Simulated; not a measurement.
## Energy ranking of Lu2Te3 structures

Level of theory: DFT PBE, scalar-relativistic, plane waves, PAW. All cells share a 420 eV cutoff and Γ-centred k meshes spaced at most about 0.3 Å⁻¹ (about 0.25 or finer for metals, 2π included). No spin polarisation.

Formation energies are uncorrected and refer to the elements' standard structures at the same level.

Temperature and zero-point effects are left out. Only the structures computed here compete, so a lower one can exist. These runs have no spin–orbit coupling, which can matter for Te. Kohn–Sham gaps at this level usually fall short of measured ones. The missing spin–orbit coupling can work the other way here. The reference form of Te is held partly by dispersion forces, which this level lacks.

Invented guesses and database cells were relaxed alike, and ends that match in structure were merged. ΔE counts from the first row. Coordination counts Te atoms around Lu (those within 1.25 times the shortest such distance or 1.15 times the sum of covalent radii; a plus sign parts nearer from farther groups). The ends were matched against large subsets of the Crystallography Open Database and the Materials Project, so a missing match doesn't prove that a structure is unreported.

```
#              reached from  type and space group  atoms  Å³/atom  coordination  ΔE (meV/atom)  gap on mesh (eV)       in databases
1  a Materials Project cell         Fddd (No. 70)     20     33.6          Lu 6              0              0.60  Materials Project
2               random cell      I4/mmm (No. 139)      5     49.0        Lu 1+4            268              1.38           no match
3               random cell      P4/mmm (No. 123)      5     31.0        Lu 4+4            725              0.00           no match
```

The lowest: Space group Fddd (No. 70), orthorhombic, a = 8.611 Å, b = 12.145 Å, c = 25.710 Å. Lu on its first site has 6 Te at 3.03–3.05 Å; Lu on its second site is surrounded by 6 Te at 3.02–3.04 Å; Te on a site of symmetry 2 is surrounded by 4 Lu at 3.03–3.04 Å; Te on a site of symmetry 1 has 4 Lu at 3.02–3.05 Å. Its energy over the elements is −1.314 eV/atom. It lies below the elements, which doesn't yet make it stable against other compounds or structures. Materials Project cells can be hypothetical, and an observed structure of this formula, if there is one, may be missing.

```cif
data_structure
_symmetry_space_group_name_H-M 'P 1'
_symmetry_Int_Tables_number 1
_cell_length_a 14.2173
_cell_length_b 13.5571
_cell_length_c 7.4442
_cell_angle_alpha 79.415
_cell_angle_beta 69.609
_cell_angle_gamma 30.977
_cell_volume 672.25
loop_
_atom_site_label
_atom_site_type_symbol
_atom_site_fract_x
_atom_site_fract_y
_atom_site_fract_z
_atom_site_occupancy
Lu1 Lu 0.33243 0.33243 0.16757 1
Lu2 Lu 0.16757 0.16757 0.33243 1
Lu3 Lu 0.91757 0.91757 0.08243 1
Lu4 Lu 0.08243 0.08243 0.91757 1
Lu5 Lu 0.99962 0.99962 0.50038 1
Lu6 Lu 0.50038 0.50038 0.99962 1
Lu7 Lu 0.25038 0.25038 0.74962 1
Lu8 Lu 0.74962 0.74962 0.25038 1
Te1 Te 0.99829 0.50171 0.50171 1
Te2 Te 0.50171 0.99829 0.99829 1
Te3 Te 0.25171 0.74829 0.74829 1
Te4 Te 0.74829 0.25171 0.25171 1
Te5 Te 0.66600 0.16842 0.83507 1
Te6 Te 0.83507 0.33052 0.66600 1
Te7 Te 0.33052 0.83507 0.16842 1
Te8 Te 0.16842 0.66600 0.33052 1
Te9 Te 0.58400 0.08158 0.41493 1
Te10 Te 0.41493 0.91948 0.58400 1
Te11 Te 0.91948 0.41493 0.08158 1
Te12 Te 0.08158 0.58400 0.91948 1
```

The second: Space group I4/mmm (No. 139), tetragonal, a = 5.679 Å, c = 15.202 Å. Lu has 1 Te at 2.76 Å and 4 Te at 3.02 Å; Te on a site of symmetry -4m2 has 4 Lu at 3.02 Å; around Te on a site of symmetry 4/mmm lie 2 Lu at 2.76 Å. Counting Te atoms around Lu, the first has Lu 6 and the second has Lu 1+4. Cells relaxed within their symmetry can be saddle points. Some types were kept out of the candidates beforehand, so the set may lack a known form.
